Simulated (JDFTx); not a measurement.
# BaO under changes of volume

One of the cells (20.797 Å³/atom); the others are scaled copies at fixed shape and fractional positions:

```
CELL_PARAMETERS angstrom
0.00000 2.75000 2.75000
2.75000 0.00000 2.75000
2.75000 2.75000 0.00000
ATOMIC_POSITIONS crystal
Ba 0.00000 0.00000 0.00000
O 0.50000 0.50000 0.50000
```

* Program: JDFTx 1.7.0 (patched build)
* Functional: PBEsol
* Potentials or basis: PseudoDojo-SR-PBEsol-0.4.1-standard with smoothed tails
* Cutoff: 1143 eV
* Density cutoff: 9143 eV
* k mesh: 8 × 8 × 8
* Occupations: fermi-dirac, width 0.05 eV
* Spin: no spin polarisation

```tsv
volume (Å³/atom)	energy over the lowest point (meV/atom)	pressure (GPa)	gap on the mesh (eV)
19.549	23.48	6.0	1.57
19.965	10.70	3.9	1.67
20.381	?	?	?
20.797	0.00	0.3	1.83
21.213	1.04	-1.1	1.90
21.629	5.73	-2.5	1.97
22.045	13.69	-3.7	2.03
```

**Question.** What does the run at 20.381 Å³/atom give?

**Answer.** Energy over the lowest point 3.06 meV/atom; pressure 2.0 GPa; gap on the mesh 1.75 eV.

Worked out: A Birch-Murnaghan fit of order 3 (a polynomial in V^(-2/3)) to the other rows has its minimum at 20.89 Å³/atom with B0 = V·E''(V) = 77 GPa and B' = 4.7. It gives 3.06 meV/atom at 20.381 Å³/atom, against the run's 3.06, and -dE/dV = 2.0 GPa, against 2.0. A parabola through the other rows of the gap, of slope 4.03 eV per unit of ln V (its deformation potential) there, gives 1.75 eV, against the run's 1.75.

Energies are extrapolated to zero smearing.

Caveats: this release of the barium file is off; spin-orbit coupling is left out, which moves the levels of the heavy elements.

A mesh can miss the band edges.

Run times: 7 timed runs behind this (PBEsol equation of state; inputs of 2 atoms) took 1.8 to 2.1 min of wall time each (median 1.8 min), on one thread of Arm Neoverse V1. Launch command: `jdftx -c 1 -i BaO.in -o BaO.out`. The hosts were shared with other jobs, which can slow a run.
